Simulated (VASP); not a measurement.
Wanted: the native input for a VASP 6.6.1 run.

```
Task                   : single point
Functional             : PBE
Potentials or basis    : VASP PAW PBE potentials, release 64 (La, Te)
Cutoff                 : 520 eV
k mesh                 : 7 × 7 × 7
Occupations            : fermi-dirac, width 0.05 eV
Spin                   : no spin polarisation
Further INCAR settings : ALGO = Normal; EDIFF = 1e-07; NBANDS = 16
```

The structure of LaTe lies in POSCAR:

```
LaTe
1.0
    3.9360920000      0.0000000000      0.0000000000
    0.0000000000      3.9360920000      0.0000000000
    0.0000000000      0.0000000000      3.9360920000
La Te
1 1
Direct
   -0.0005400000      0.0107550000     -0.0063070000
    0.5022030000      0.4944010000      0.4998140000
```

The cell comes from a database or a generator and needn't be the stable form of this composition.

The cell isn't the ideal one: atoms moved at random, drawn with an rms of 0.05 Å.

The input as run:

INCAR

```
SYSTEM = LaTe
  PREC = Accurate
  ENCUT = 520
  EDIFF = 1E-7
  ISMEAR = -1
  SIGMA = 0.05
  LREAL = .FALSE.
  LASPH = .TRUE.
  NELM = 60
  ALGO = Normal
  ISIF = 2
  LWAVE = .FALSE.
  LCHARG = .FALSE.
  GGA = PE
  NBANDS = 16
```

KPOINTS

```
Automatic mesh
0
G
  7 7 7
  0 0 0
```

Potentials or basis: VASP PAW PBE potentials, release 64 (La, Te).

Run with:

```sh
$ cat potpaw_PBE.64/La/POTCAR potpaw_PBE.64/Te/POTCAR > POTCAR
$ mpirun -np 1 vasp_std > vasp.out
```

It gave:

The pressure is 0.2 GPa. The largest force is 0.188 eV/Å and the band gap on the k mesh is none (metal or under the smearing width).

Wall time 2.8 min on 1 thread of AMD EPYC 7R43 64-Core Processor (Zen 3), on a shared host, peak memory 0.31 GiB.
